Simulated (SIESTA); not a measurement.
YSi2:

```
Y Si
1.0
     3.85000    0.00000    0.00000
    -1.92500    3.33420    0.00000
     0.00000    0.00000    4.14000
Y Si
1 2
Direct
  0.00000 0.00000 0.00000
  0.66667 0.33333 0.50000
  0.33333 0.66667 0.50000
```

```yaml
Program: SIESTA 5.4.2
Task: single point
Functional: PBE
Potentials_or_basis: PseudoDojo 0.4 standard (PBE files)
Basis: DZP (energy shift 0.002 Ry; radii capped at 9.5 bohr)
Grid_cutoff: 800 Ry
Energy_shift: 0.002 Ry
k_mesh: 8 × 8 × 7
Occupations: fermi-dirac, width 0.05 eV
Spin: no spin polarisation
```

On this cell: pressure 11.4 GPa; largest force under 0.003 eV/Å; band gap on the k mesh none (metal or under the smearing width).

The same run follows on a disturbed copy (atoms moved at random, drawn with an rms of 0.05 Å):

```
CELL_PARAMETERS angstrom
3.85000 0.00000 0.00000
-1.92500 3.33420 0.00000
0.00000 0.00000 4.14000
ATOMIC_POSITIONS crystal
Y 0.99892 0.00083 0.00705
Si 0.66797 0.32804 0.49821
Si 0.33790 0.65846 0.49908
```

What does the disturbed cell give?

The energy (extrapolated to zero smearing) moves by +4.5 meV/atom; pressure 11.5 GPa; largest force 0.491 eV/Å; band gap on the k mesh none (metal or under the smearing width).

Forces on the atoms (eV/Å):
```
Y    0.131 -0.112 -0.353
Si   0.263 -0.122  0.175
Si  -0.394  0.234  0.178
```

Stress tensor (GPa, compression positive):
```
17.64 -0.98 -0.08
-0.98 16.62  0.07
-0.08  0.07  0.11
```

Caveats: semicore shells carry a single zeta, which can move pressures by several GPa and volumes by a few percent; the basis of atomic orbitals isn't converged, which shifts pressures, moduli and gaps.

Timing: of two timed runs behind this (PBE single point; inputs of 3 atoms), the shorter needed 2.2 min of wall time and the longer 2.4 min, on one thread of Arm Neoverse V2. Launch command: `siesta < YSi2.fdf > YSi2.out 2>&1`. The hosts were shared, so the times are rough.
